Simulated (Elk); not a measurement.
A run of Elk 11.2.3 (patched build) is set up as follows.

Contents of elk.in:

```
tasks
  0
  21

xctype
  100 208 12

rgkmax
  8.0

gmaxvr
  14.0

lmaxapw
  9

lmaxo
  8

nrmtscf
  1.5

nempty
  12

epsengy
  1e-05

maxscl
  80

stype
  3

swidth
  0.001837466

spinorb
  .true.

cmagz
  .true.

metagga
  .true.

plot1d
  8 80
  0.0 0.0 0.0
  0.5 0.0 0.0
  0.3333333333 0.3333333333 0.0
  0.0 0.0 0.0
  0.0 0.0 0.5
  0.5 0.0 0.5
  0.3333333333 0.3333333333 0.5
  0.0 0.0 0.5

sppath
  './'

avec
  7.08647296735 0.00000000000 0.00000000000
  -3.54323648367 6.13706561297 0.00000000000
  0.00000000000 0.00000000000 11.47063757648

atoms
  1
  'La.in'
  2
  0.6666666667 0.3333333333 0.7500000000   0.000 0.000 0.000
  0.3333333333 0.6666666667 0.2500000000   0.000 0.000 0.000

ngridk
  8 8 5
```

La.in

```
 'La'                                       : spsymb
 'lanthanum'                                : spname
  -57.0000                                  : spzn
   253209.2366                              : spmass
  0.264906E-06    2.8000    51.9000    700    : rminsp, rmt, rmaxsp, nrmt
  19                                        : nstsp
   1   0   1   2.00000  T                   : nsp, lsp, ksp, occsp, spcore
   2   0   1   2.00000  T
   2   1   1   2.00000  T
   2   1   2   4.00000  T
   3   0   1   2.00000  T
   3   1   1   2.00000  T
   3   1   2   4.00000  T
   3   2   2   4.00000  T
   3   2   3   6.00000  T
   4   0   1   2.00000  T
   4   1   1   2.00000  T
   4   1   2   4.00000  T
   4   2   2   4.00000  T
   4   2   3   6.00000  T
   5   0   1   2.00000  F
   5   1   1   2.00000  F
   5   1   2   4.00000  F
   5   2   2   1.00000  F
   6   0   1   2.00000  F
   1                                        : apword
    0.1500   0  F                           : apwe0, apwdm, apwve
   0                                        : nlx
  6    : nlorb
   0   2                                    : lorbl, lorbord
    0.1500   0  F                           : lorbe0, lorbdm, lorbve
    0.1500   1  F
   1   2                                    : lorbl, lorbord
    0.1500   0  F                           : lorbe0, lorbdm, lorbve
    0.1500   1  F
   2   2                                    : lorbl, lorbord
    0.1500   0  F                           : lorbe0, lorbdm, lorbve
    0.1500   1  F
   0   2                                    : lorbl, lorbord
    0.1500   0  F                           : lorbe0, lorbdm, lorbve
   -1.4321   0  T
   1   2                                    : lorbl, lorbord
    0.1500   0  F                           : lorbe0, lorbdm, lorbve
   -0.7953   0  T
   3   2
    0.5000   0  F
    0.5000   1  F
```

Potentials or basis: APW+lo.

The run is started by

```sh
$ OMP_NUM_THREADS=4 elk
```

Question: Predict the band gap along the path.

Answer: None (metal or under the smearing width).

Question: Predict the density of states at the Fermi level.

Answer: 5.03 states/eV per cell.

Levels at the corners of the path, in eV from the Fermi level:
```tsv
point	band 18	band 19	band 20	band 21	band 22	band 23	band 24	band 25	band 26	band 27
Γ	-2.95	-1.64	-1.64	0.78	0.78	0.98	0.98	1.06	1.06	1.11
M	-1.55	-1.13	-1.13	-1.03	-1.03	0.97	0.97	1.02	1.02	1.09
K	-1.30	0.08	0.08	0.22	0.22	0.36	0.36	0.74	0.74	0.75
Γ	-2.95	-1.64	-1.64	0.78	0.78	0.98	0.98	1.06	1.06	1.11
A	-1.66	-1.66	-1.66	0.47	0.47	0.47	0.47	1.04	1.04	1.04
L	-1.59	-1.59	-1.59	-0.38	-0.38	-0.38	-0.38	1.11	1.11	1.11
H	-0.61	-0.59	-0.59	-0.29	-0.29	-0.20	-0.20	0.81	0.81	0.89
A	-1.66	-1.66	-1.66	0.47	0.47	0.47	0.47	1.04	1.04	1.04
```

Caveat: this is a model potential without an energy functional, so only levels have meaning; spin-orbit coupling enters by a second variation, which tends to give splittings of heavy p shells too low and no reliable volumes; some core charge leaks from the spheres.

Timing: the TB-mBJ band structure with spin-orbit coupling behind this (2 atoms in its input) took 15 min on 4 threads of Arm Neoverse V2. The host was shared with other jobs.
